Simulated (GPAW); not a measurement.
The system is BaTiO3 (Barioperovskite).

```xyz
5
Lattice="3.9855 0.0000 0.0000 0.0000 2.8369 2.8451 0.0000 -2.8369 2.8451" Properties=species:S:1:pos:R:3 pbc="T T T"
Ba    0.0000    0.0000    0.0000
Ti    1.9928    0.0000    2.9157
O     1.9928    1.3804    4.2594
O     1.9928   -1.3804    4.2594
O     0.0000    0.0000    2.7735
```

```yaml
Program: GPAW 26.7.0
Task: relaxation of cell and atoms
Functional: PBEsol
Dispersion: D3
Potentials_or_basis: PAW data sets generated in the run's folder for this functional
Cutoff: 800 eV
Basis: pw
k_mesh: 4 × 4 × 4
Occupations: fermi-dirac, width 0.05 eV
Spin: no spin polarisation
```

At the start: pressure -4.2 GPa; volume 12.87 Å³/atom.

Q: Where does the relaxation end?

A: Over 27 steps the energy falls by 7.9 meV/atom and the volume is 12.64 Å³/atom (-1.7 %); space group Amm2 (No. 38, to 0.05 Å).

Step by step:
| step | energy change (eV) | largest force (eV/Å) | pressure (GPa) | volume (Å³) |
| --- | --- | --- | --- | --- |
| 1 | 0.0000 | 0.2835 | -4.19 | 64.34 |
| 2 | -0.0057 | 0.2691 | -3.79 | 64.21 |
| 3 | -0.0154 | 0.2399 | -3.00 | 63.96 |
| 4 | -0.0257 | 0.1978 | -1.88 | 63.63 |
| 5 | -0.0333 | 0.1598 | -0.51 | 63.24 |
| 6 | -0.0356 | 0.1521 | 0.89 | 62.87 |
| 7 | -0.0358 | 0.1465 | 0.86 | 62.88 |
| 8 | -0.0361 | 0.1356 | 0.79 | 62.89 |
| 9 | -0.0365 | 0.1202 | 0.71 | 62.91 |
| 10 | -0.0370 | 0.1016 | 0.60 | 62.93 |
| 11 | -0.0375 | 0.0814 | 0.47 | 62.96 |
| 12 | -0.0380 | 0.0626 | 0.33 | 62.99 |
| 13 | -0.0384 | 0.0496 | 0.19 | 63.03 |
| 14 | -0.0386 | 0.0470 | 0.05 | 63.06 |
| 15 | -0.0388 | 0.0543 | -0.07 | 63.10 |
| 16 | -0.0390 | 0.0627 | -0.17 | 63.14 |
| 17 | -0.0391 | 0.0655 | -0.22 | 63.17 |
| 18 | -0.0393 | 0.0591 | -0.21 | 63.19 |
| 19 | -0.0395 | 0.0435 | -0.15 | 63.21 |
| 20 | -0.0395 | 0.0297 | -0.02 | 63.22 |
| 21 | -0.0395 | 0.0291 | -0.02 | 63.22 |
| 22 | -0.0395 | 0.0283 | -0.02 | 63.22 |
| 23 | -0.0395 | 0.0271 | -0.02 | 63.22 |
| 24 | -0.0395 | 0.0255 | -0.02 | 63.22 |
| 25 | -0.0396 | 0.0236 | -0.02 | 63.21 |
| 26 | -0.0396 | 0.0213 | -0.02 | 63.21 |
| 27 | -0.0396 | 0.0188 | -0.01 | 63.21 |

Final structure:
```yaml
crystal:
  lattice:
    - [3.95295, 0.00000, 0.00000]
    - [0.00000, 2.82377, 2.83154]
    - [0.00000, -2.82377, 2.83154]
  atoms:
    - { symbol: Ba, position: [0.00000, 0.00651, 0.00651] }
    - { symbol: Ti, position: [0.50000, 0.51880, 0.51880] }
    - { symbol: O, position: [0.50000, 0.98656, 0.49268] }
    - { symbol: O, position: [0.50000, 0.49268, 0.98656] }
    - { symbol: O, position: [0.00000, 0.49234, 0.49234] }
```

Caveat: the k mesh is coarse; the real-space grid changes only in steps as the cell moves.

The PBEsol+D3 cell relaxation behind this (5 atoms in its input) took 15 min of wall time on one thread of Arm Neoverse V2. The host was shared with other jobs, which can slow a run.
